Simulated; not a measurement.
# SiS2 (Ibam): reference runs

How does SiS2 come out in PBE? The cell is run as given and disturbed.

Everything below comes from runs of the program. Logs are shortened: lines on timing, memory, paths and dates and some standing lists are left out, and cuts for length are marked.

### Step 1. The crystal as given

It takes space group Ibam (No. 72, orthorhombic). Conventional cell: a = 5.564 Å, b = 9.545 Å, c = 5.552 Å, α = 90.00°, β = 90.00°, γ = 90.00°. Around S (site symmetry m) lie 2 Si at 2.13 Å. Around Si (site symmetry 222) lie 4 S at 2.13 Å.

### Step 2. Single point, PBE

input.yaml

```yaml
crystal:
  lattice:
    - [-2.782, 4.7725, 2.776]
    - [2.782, -4.7725, 2.776]
    - [2.782, 4.7725, -2.776]
  atoms:
    - { symbol: S, position: [0.3818, 0.7088, 0.0906] }
    - { symbol: S, position: [0.6182, 0.2912, 0.9094] }
    - { symbol: S, position: [0.8818, 0.7912, 0.673] }
    - { symbol: S, position: [0.1182, 0.2088, 0.327] }
    - { symbol: Si, position: [0.25, 0.25, 0.0] }
    - { symbol: Si, position: [0.75, 0.75, 0.0] }
hamiltonian:
  xc: pbe
  pseudopotentials: { kind: paw }
kpoints:
  mp_grid: { grid: [7, 7, 7] }
scf:
  occupations: { method: fermi_dirac, width: 0.05 }
output:
  forces: true
  stress: true
  eigenvalues: true
  write_density: true
  write_potential: true
  elf: true
  volumetric_format: npy
```

Potentials or basis: built-in PAW.

The run is started by

```bash
> dft run input.yaml --threads 2 --pin off --max-ram 5120MiB --backend cpu --events-out ev --progress --plain --runs-dir out
```

Standard output:

```text
Warning: RAYON_NUM_THREADS=2 ignored (pool sized by the plan → 2); use --threads N
Engine: dft, x86_64-unknown-linux-gnu
Pseudopotentials: kind: paw
Pseudopotential: S, paw, valence charge 6, recommended cutoff 420 eV (normal), S.paw
Pseudopotential: Si, paw, valence charge 4, recommended cutoff 420 eV (normal), Si.paw
Functional definition: PBE
  parameter kappa = 0.804
  parameter beta = 0.06672455060314922
  exchange = pbe_x(kappa = kappa, mu = beta*pi^2/3)
  correlation = pbe_c(beta = beta)
Crystal: 6 atoms, lattice volume = 147.429 Å³
Basis set: ecut = 420 eV, 2919 PW (Γ), exchange–correlation on 90×90×90 points (8 copies of the dense FFT grid, shifted against one another)
Bands: 22, of which v1, the nominal top of the filled ones, is band 16 counted from 1 (15 counted from 0)
Symmetry: 8 space group operations
Space group: Ibam (ITA 72), of the structure as read, at distance tolerance 5.3e-5 Å
k-points: 64 of 343
Non-local potential: S, projectors of the file, l = 0: 2, l = 1: 2, l = 2: 2
Non-local potential: Si, projectors of the file, l = 0: 2, l = 1: 2, l = 2: 2
PAW form: soft (Blöchl's): semilocal exchange-correlation on the pseudo side does not see the compensation charge
PAW one-centre angular grid: S, 110 points (default); XC on 64 Gauss nodes
PAW one-centre angular grid: Si, 110 points (default); XC on 64 Gauss nodes
Initial density: superposition of atomic densities (neutral atoms: chi_scale 0, normalization atom), corrected by the library's trained network
Initial wavefunctions: pseudopotential atomic-orbital guess
Functional: x = pbe(κ = 0.804, μ = 0.2195149727645171), c = pbe(β = 0.06672455060314922)
SCF iter   1: F=—  HF=-4883.806574 eV  |F-HF|=—  |Δ(HF+E_count)|=         —  Δρ=1.16e-3  dr2=1.00e-3  ethr=1.77e-3  ⟨swp⟩=7.8  Hψ=8889  notcnv=0
preconditioner: auto → Resta (q_TF=auto, 2.115 Å⁻¹)  ε∞=3.9  [insulator: Δε(μ)=2.773 eV  Ē_g=10.242 eV  σ=0.050 eV  W_gap=1.00  n_scr=22 (ndim 8)  ℏωp=17.3 eV  f_vac=0.011  D(μ)=0.00/eV (n_scr^D=0)  ε∞_Penn≈3.9]
SCF iter   2: F=—  HF=-4883.803502 eV  |F-HF|=—  |Δ(HF+E_count)|=   3.07e-3  Δρ=6.63e-4  dr2=4.13e-4  ethr=3.14e-6  ⟨swp⟩=2.2  Hψ=2931  notcnv=0  defer=1
SCF iter   3: F=—  HF=-4883.804319 eV  |F-HF|=—  |Δ(HF+E_count)|=   8.18e-4  Δρ=2.07e-4  dr2=8.13e-5  ethr=1.29e-6  ⟨swp⟩=2.0  Hψ=2043  notcnv=0  defer=1
SCF iter   4: F=—  HF=-4883.804434 eV  |F-HF|=—  |Δ(HF+E_count)|=   1.15e-4  Δρ=7.50e-5  dr2=1.38e-5  ethr=2.54e-7  ⟨swp⟩=2.6  Hψ=2350  notcnv=0  defer=1
SCF iter   5: F=—  HF=-4883.804443 eV  |F-HF|=—  |Δ(HF+E_count)|=   8.77e-6  Δρ=1.71e-5  dr2=1.03e-6  ethr=4.30e-8  ⟨swp⟩=2.0  Hψ=2028  notcnv=0  defer=1
SCF iter   6: F=-4883.804443 eV  HF=-4883.804443 eV  |F-HF|=1.81e-8  |Δ(HF+E_count)|=   4.02e-7  Δρ=2.64e-6  dr2=1.46e-8  ethr=3.13e-10  ⟨swp⟩=12.7  Hψ=11234  notcnv=0
SCF 1 converged in 6 iterations: F = -4883.804443 eV  dr2 = 1.46e-8
SCF converged after 6 iterations
Free energy (F): -4883.804443 eV
Harris-Foulkes:  -4883.804443 eV  (|F-HF|=1.81e-8)
Internal energy: -4883.804443 eV  (E = F + TS)
E sigma→0 (E₀):  -4883.804443 eV
Fermi energy:    4.377249 eV
--- Per-component energies (eV) ---
  E_band       = -82.115457
  E_kinetic    = 514.768981
  E_local      = -845.183816  (includes V_loc(G=0)·N_el)
  E_nonlocal   = 164.122002
  E_hartree    = 277.208142
  E_xc         = -500.476492
  E_vxc        = -445.223948  (∫ρ·V_xc dr)
  E_paw        = -3426.932314  (= ΣΔE_a)
  E_vpaw       = -25.017263  (= ΣTr[D̂ρ^β])
  E_aug_tail   = 0.000017  (compensation charges beyond the density's cutoff)
  E_ewald      = -1067.310963
  E_smearing   = -0.000000  (= −TS)
  E_closure    = 0.000000  (closes the sum)
  Σ components = -4883.804443   (vs F -4883.804443, Δ=0.00e0)
--- Forces (eV/Å), atoms counted from 1 ---
  atom   1  S      0.21064427    -0.19079914     0.00000000
  atom   2  S     -0.21064427     0.19079914     0.00000000
  atom   3  S     -0.21064427    -0.19079914     0.00000000
  atom   4  S      0.21064427     0.19079914     0.00000000
  atom   5  Si     0.00000000     0.00000000     0.00000000
  atom   6  Si     0.00000000     0.00000000     0.00000000
  max |Σ_I F_I| component: 2.78e-17 eV/Å
--- Stress (GPa, compression-positive) ---
        2.504400       0.000000       0.000000
        0.000000       2.487318       0.000000
        0.000000       0.000000       2.115566
  P = ⅓ Tr σ = 2.3691 GPa (23.691 kbar)
--- Band table (eV; the first three rows and the last of 64) ---
  k-point 0: bands = ["-11.7129", "-9.6003", "-9.0241", "-8.8757", "-4.6508", "-2.9916", "-1.8327", "-1.0411", "-0.8650", "0.0945", "0.0949", "0.9978", "1.2863", "2.1752", "2.2524", "2.4051", "6.4784", "6.9206", "6.9254", "8.4899", "9.0874", "9.2788"]
  k-point 1: bands = ["-11.6889", "-9.6028", "-9.0514", "-8.9064", "-4.6563", "-2.9219", "-1.8437", "-0.9968", "-0.8741", "0.0612", "0.1593", "1.1246", "1.2441", "1.8898", "2.1903", "2.5367", "6.6645", "6.9857", "7.1656", "8.2904", "8.8748", "9.0204"]
  k-point 2: bands = ["-11.6325", "-9.6065", "-9.1316", "-8.9601", "-4.6681", "-2.7585", "-1.8457", "-1.0015", "-0.7758", "-0.0190", "0.3741", "1.1349", "1.2391", "1.4066", "2.1179", "2.7628", "7.0228", "7.1845", "7.5848", "7.8987", "8.4557", "8.8659"]
  k-point 63: bands = ["-11.5430", "-9.6375", "-9.2231", "-9.0751", "-4.7858", "-2.4727", "-1.5202", "-0.6984", "-0.5302", "0.6211", "0.7224", "0.7524", "0.7770", "0.9616", "1.7317", "2.7580", "5.9048", "6.8557", "7.3385", "8.0419", "8.1224", "8.9743"]
```

Run time: 8.7 s. Hardware: 2 threads of Intel Xeon at 2.70GHz, shared host; peak memory 0.53 GiB.

What came out:

* Free energy: -4883.8044 eV
* Pressure: 2.4 GPa
* Largest force: 0.284 eV/Å
* Band gap on the k mesh: 2.78 eV, indirect (least direct gap 3.15 eV)

Forces in eV/Å, atoms in the order of the input:
```
S    0.211 -0.191  0.000
S   -0.211  0.191  0.000
S   -0.211 -0.191  0.000
S    0.211  0.191  0.000
Si   0.000  0.000  0.000
Si   0.000  0.000  0.000
```

Levels at points of the mesh, in eV from the valence-band top:
| k point | band 14 | band 15 | band 16 | band 17 | band 18 | band 19 |
| --- | --- | --- | --- | --- | --- | --- |
| (0.00, 0.00, 0.00) | -0.79 | -0.71 | -0.56 | 3.52 | 3.96 | 3.96 |

Caveat: odd divisions of the mesh miss points on the zone boundary, where band edges often lie, so the gap on the mesh can be too wide.

### Step 3. Single point, PBE (atoms moved at random, drawn with an rms of 0.05 Å)

input.yaml

```yaml
crystal:
  lattice:
    - [-2.782, 4.7725, 2.776]
    - [2.782, -4.7725, 2.776]
    - [2.782, 4.7725, -2.776]
  atoms:
    - { symbol: S, position: [0.37612, 0.70996, 0.093592] }
    - { symbol: S, position: [0.619241, 0.295641, 0.912419] }
    - { symbol: S, position: [0.879963, 0.794999, 0.671319] }
    - { symbol: S, position: [0.121497, 0.202064, 0.32015] }
    - { symbol: Si, position: [0.25765, 0.251334, 0.005346] }
    - { symbol: Si, position: [0.756183, 0.758069, 0.003903] }
hamiltonian:
  xc: pbe
  pseudopotentials: { kind: paw }
kpoints:
  mp_grid: { grid: [7, 7, 7] }
scf:
  occupations: { method: fermi_dirac, width: 0.05 }
output:
  forces: true
  stress: true
  eigenvalues: true
```

Potentials or basis: built-in PAW.

The run is started by

```bash
> dft run input.yaml --threads 2 --pin off --max-ram 5120MiB --backend cpu --events-out ev --progress --plain --runs-dir out
```

Standard output:

```text
Warning: RAYON_NUM_THREADS=2 ignored (pool sized by the plan → 2); use --threads N
Engine: dft, x86_64-unknown-linux-gnu
Pseudopotentials: kind: paw
Pseudopotential: S, paw, valence charge 6, recommended cutoff 420 eV (normal), S.paw
Pseudopotential: Si, paw, valence charge 4, recommended cutoff 420 eV (normal), Si.paw
Functional definition: PBE
  parameter kappa = 0.804
  parameter beta = 0.06672455060314922
  exchange = pbe_x(kappa = kappa, mu = beta*pi^2/3)
  correlation = pbe_c(beta = beta)
Crystal: 6 atoms, lattice volume = 147.429 Å³
Basis set: ecut = 420 eV, 2919 PW (Γ), exchange–correlation on 90×90×90 points (8 copies of the dense FFT grid, shifted against one another)
Bands: 22, of which v1, the nominal top of the filled ones, is band 16 counted from 1 (15 counted from 0)
Symmetry: 1 space group operations
Space group: P1 (ITA 1), of the structure as read, at distance tolerance 5.3e-5 Å
k-points: 172 of 343 (time reversal used)
Non-local potential: S, projectors of the file, l = 0: 2, l = 1: 2, l = 2: 2
Non-local potential: Si, projectors of the file, l = 0: 2, l = 1: 2, l = 2: 2
PAW form: soft (Blöchl's): semilocal exchange-correlation on the pseudo side does not see the compensation charge
PAW one-centre angular grid: S, 110 points (default); XC on 64 Gauss nodes
PAW one-centre angular grid: Si, 110 points (default); XC on 64 Gauss nodes
Initial density: superposition of atomic densities (neutral atoms: chi_scale 0, normalization atom), corrected by the library's trained network
Initial wavefunctions: pseudopotential atomic-orbital guess
Functional: x = pbe(κ = 0.804, μ = 0.2195149727645171), c = pbe(β = 0.06672455060314922)
SCF iter   1: F=—  HF=-4883.717689 eV  |F-HF|=—  |Δ(HF+E_count)|=         —  Δρ=1.18e-3  dr2=1.13e-3  ethr=1.77e-3  ⟨swp⟩=8.0  Hψ=23997  notcnv=0
preconditioner: auto → Resta (q_TF=auto, 2.115 Å⁻¹)  ε∞=3.9  [insulator: Δε(μ)=2.741 eV  Ē_g=10.222 eV  σ=0.050 eV  W_gap=1.00  n_scr=22 (ndim 8)  ℏωp=17.3 eV  f_vac=0.013  D(μ)=0.00/eV (n_scr^D=0)  ε∞_Penn≈3.9]
SCF iter   2: F=—  HF=-4883.714554 eV  |F-HF|=—  |Δ(HF+E_count)|=   3.13e-3  Δρ=6.81e-4  dr2=4.89e-4  ethr=3.53e-6  ⟨swp⟩=2.5  Hψ=8124  notcnv=0  defer=2
SCF iter   3: F=—  HF=-4883.715305 eV  |F-HF|=—  |Δ(HF+E_count)|=   7.51e-4  Δρ=2.23e-4  dr2=6.81e-5  ethr=1.53e-6  ⟨swp⟩=2.0  Hψ=5486  notcnv=0  defer=1
automatic band count: iteration 3 solves 21 bands in place of 22: the levels show a gap, and the empty bands left out lie too high to hold charge; the band table lists the bands solved (type scf.n_extra_bands for more)
SCF iter   4: F=—  HF=-4883.715463 eV  |F-HF|=—  |Δ(HF+E_count)|=   1.59e-4  Δρ=7.41e-5  dr2=1.32e-5  ethr=2.13e-7  ⟨swp⟩=2.8  Hψ=6632  notcnv=0  defer=1
SCF iter   5: F=—  HF=-4883.715472 eV  |F-HF|=—  |Δ(HF+E_count)|=   8.70e-6  Δρ=2.11e-5  dr2=1.71e-6  ethr=4.12e-8  ⟨swp⟩=2.0  Hψ=5432  notcnv=0  defer=1
SCF iter   6: F=-4883.715472 eV  HF=-4883.715472 eV  |F-HF|=6.08e-10  |Δ(HF+E_count)|=   2.37e-7  Δρ=4.13e-6  dr2=4.90e-8  ethr=3.13e-10  ⟨swp⟩=7.3  Hψ=19093  notcnv=0
SCF 1 converged in 6 iterations: F = -4883.715472 eV  dr2 = 4.90e-8
SCF converged after 6 iterations
Free energy (F): -4883.715472 eV
Harris-Foulkes:  -4883.715472 eV  (|F-HF|=6.08e-10)
Internal energy: -4883.715472 eV  (E = F + TS)
E sigma→0 (E₀):  -4883.715472 eV
Fermi energy:    4.359849 eV
--- Per-component energies (eV) ---
  E_band       = -82.033959
  E_kinetic    = 514.601833
  E_local      = -844.153852  (includes V_loc(G=0)·N_el)
  E_nonlocal   = 164.143715
  E_hartree    = 276.752756
  E_xc         = -500.401949
  E_vxc        = -445.124688  (∫ρ·V_xc dr)
  E_paw        = -3426.922895  (= ΣΔE_a)
  E_vpaw       = -25.009807  (= ΣTr[D̂ρ^β])
  E_aug_tail   = 0.000017  (compensation charges beyond the density's cutoff)
  E_ewald      = -1067.735097
  E_smearing   = -0.000000  (= −TS)
  E_closure    = 0.000000  (closes the sum)
  Σ components = -4883.715472   (vs F -4883.715472, Δ=0.00e0)
--- Forces (eV/Å), atoms counted from 1 ---
  atom   1  S     -0.37547439     0.53497034     0.21915043
  atom   2  S     -0.50641330     0.53496350     0.34825504
  atom   3  S      0.15363140     0.33741850     0.06616374
  atom   4  S      0.95733213     0.94572746    -0.07103059
  atom   5  Si    -0.04404688    -1.38112742     0.15390988
  atom   6  Si    -0.18502074    -0.97189656    -0.71644977
  max |Σ_I F_I| component: 5.58e-5 eV/Å
--- Stress (GPa, compression-positive) ---
        2.532762       0.751036      -0.343901
        0.751037       2.302536      -0.010838
       -0.343901      -0.010838       2.227190
  P = ⅓ Tr σ = 2.3542 GPa (23.542 kbar)
--- Band table (eV; the first three rows and the last of 172) ---
  k-point 0: bands = ["-11.7308", "-9.6609", "-8.9641", "-8.8358", "-4.6580", "-3.0116", "-1.8440", "-1.0830", "-0.8294", "0.0070", "0.1226", "1.0555", "1.3232", "2.1575", "2.2779", "2.4596", "6.4421", "6.8768", "7.0206", "8.4012", "9.1117"]
  k-point 1: bands = ["-11.7069", "-9.6660", "-9.0050", "-8.8501", "-4.6644", "-2.9397", "-1.8529", "-1.0196", "-0.8552", "-0.0189", "0.1830", "1.1780", "1.2789", "1.8809", "2.2232", "2.5610", "6.6417", "7.0029", "7.1687", "8.2023", "8.9046"]
  k-point 2: bands = ["-11.6505", "-9.6774", "-9.1022", "-8.8790", "-4.6785", "-2.7703", "-1.8521", "-0.9434", "-0.8326", "-0.0836", "0.3943", "1.1530", "1.2406", "1.4357", "2.1566", "2.7672", "6.9995", "7.1715", "7.5526", "7.8314", "8.4905"]
  k-point 171: bands = ["-11.3853", "-10.1526", "-9.0409", "-8.9802", "-4.0246", "-2.8544", "-1.6420", "-1.5171", "-1.1915", "0.1671", "0.7721", "0.9118", "1.5648", "1.7843", "2.1032", "2.4674", "6.3180", "7.1148", "7.5162", "7.7935", "8.6879"]
```

Run time: 22 s. Hardware: 2 threads of Intel Xeon at 2.70GHz, shared host; peak memory 0.74 GiB.

Results:

```
Free energy            : -4883.7155 eV
Pressure               : 2.4 GPa
Largest force          : 1.390 eV/Å
Band gap on the k mesh : 2.75 eV, indirect (least direct gap 3.07 eV)
```

Forces in eV/Å, atoms in the order of the input:
```
S   -0.375  0.535  0.219
S   -0.506  0.535  0.348
S    0.154  0.337  0.066
S    0.957  0.946 -0.071
Si  -0.044 -1.381  0.154
Si  -0.185 -0.972 -0.716
```

Caveat: odd divisions of the mesh miss points on the zone boundary, where band edges often lie, so the gap on the mesh can be too wide. A k mesh can miss the band edges.
